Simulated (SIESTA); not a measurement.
Runs of SIESTA 5.4.2 on PbO (Litharge). Symmetry: P4/nmm, No. 129, tetragonal system. Conventional cell: a = 3.990 Å, b = 3.990 Å, c = 5.010 Å, α = 90.00°, β = 90.00°, γ = 90.00°. Pb (site symmetry 4mm) is surrounded by 4 O at 2.33 Å. Around O (site symmetry -4m2) lie 4 Pb at 2.33 Å. 

| task | level | potentials or basis | cell | k mesh | wannier functions | bands left out below | projections | wannier mesh | gap on the mesh (eV) | pressure (GPa) | V0 of scaled cells (Å³/atom) | B0 (GPa) | largest force (eV/Å) |
| --- | --- | --- | --- | --- | --- | --- | --- | --- | --- | --- | --- | --- | --- |
| equation of state | PBEsol | PseudoDojo 0.4 standard (PBEsol files), DZP (energy shift 0.003 Ry; two zetas on semicore shells) | as given | 7 × 7 × 6 | - | - | - | - | - | - | (a) | (b) | - |
| Wannier functions | LDA | PseudoDojo 0.4 standard (LDA files), SZP (energy shift 0.003 Ry) | cell strained at random at fixed volume | 5 × 5 × 4 | 20 | 0 | ["Pb:d", "Pb:s", "O:s", "O:p"] | 4 × 4 × 4 | 1.54 | 1.0 | - | - | 0.42 |
| band structure | PBEsol | PseudoDojo 0.4 standard (PBEsol files), DZP (energy shift 0.003 Ry; two zetas on semicore shells) | as given | 7 × 7 × 6 | - | - | - | - | 1.32 | 1.9 | - | - | 0.14 |
| equation of state | LDA | PseudoDojo 0.4 standard (LDA files), DZP (energy shift 0.003 Ry; two zetas on semicore shells) | as given | 7 × 7 × 6 | - | - | - | - | - | - | 19.71 | 92 | - |

Alike in all rows: no spin polarisation; smearing fermi-dirac 0.05 eV; grid cutoff 800 Ry; energy shift 0.003 Ry.

Task: Fill in the values left out.

Result: (a) 20.38; (b) 83.

Caveats: the basis of atomic orbitals isn't converged, which shifts pressures, moduli and gaps; the cell was scaled at fixed shape and fractional positions, which overstates the stiffness of a crystal with free parameters, most of all of layers and chains (some runs); spin-orbit coupling is left out, which as a rule narrows the gap of such compounds by several tenths of an eV (some runs); an odd mesh through Γ misses points on the zone boundary, where band edges often lie (some runs); the mesh misses the band edges, which the band path finds closer together (some runs).

A k mesh can miss the band edges, and the runs leave out spin-orbit coupling on Pb.

Runs at the PBE level aren't shown here.

Time and hardware: 4 timed runs behind this (inputs of 4 atoms) took 1.7 to 12 min of wall time each, on one thread of Arm Neoverse V1 or Arm Neoverse V2. Of these: PBEsol band structure, 1.7 min; LDA equation of state, 12 min; PBEsol equation of state, 12 min. The times give a sense of scale, and aren't a controlled comparison. The hosts were shared with other jobs, which can slow a run.
